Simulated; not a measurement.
**Two states of CaCrF6**

```
CELL_PARAMETERS angstrom
2.64568 1.52748 4.67820
-2.64568 1.52748 4.67820
0.00000 -3.05496 4.67820
ATOMIC_POSITIONS crystal
Cr 0.00000 0.00000 0.00000
Ca 0.50000 0.50000 0.50000
F 0.22000 0.63000 0.92500
F 0.92500 0.22000 0.63000
F 0.63000 0.92500 0.22000
F 0.78000 0.37000 0.07500
F 0.07500 0.78000 0.37000
F 0.37000 0.07500 0.78000
```

The numbers come from plane-wave PAW DFT: r2SCAN, with U_eff = 5.37 eV on Cr d (atomic projectors), 500 eV, 4×4×4 (shifted by 0.5, 0.5, 0.5 steps) k points, fermi-dirac occupations (width 0.1 eV). Nothing was relaxed.

State A: no moments (no spin polarisation). State B: Cr1 down (collinear spin).

Which state is lower, and how do they differ?

State B is lower by 290.5 meV an atom at zero smearing.

```json
{"state": "A", "free energy (meV/atom)": "290.3", "largest moment in a small sphere (μB)": "0.00", "net moment (μB/cell)": "0.00", "gap on mesh (eV)": "1.36", "pressure (GPa)": "-5.3", "largest force (eV/Å)": "0.95"}
{"state": "B", "free energy (meV/atom)": "0.0", "largest moment in a small sphere (μB)": "1.87", "net moment (μB/cell)": "2.00", "gap on mesh (eV)": "1.37", "pressure (GPa)": "-4.4", "largest force (eV/Å)": "0.82"}
```

Origin: a database entry at a rescaled volume. Caveats: an odd or shifted mesh can miss the band edges, so this level's true gap may be smaller.

Run times: of two timed runs behind this (inputs of 8 atoms), the shorter needed 49 s of wall time and the longer 65 s, on one thread (processor not recorded). The program was a development build.
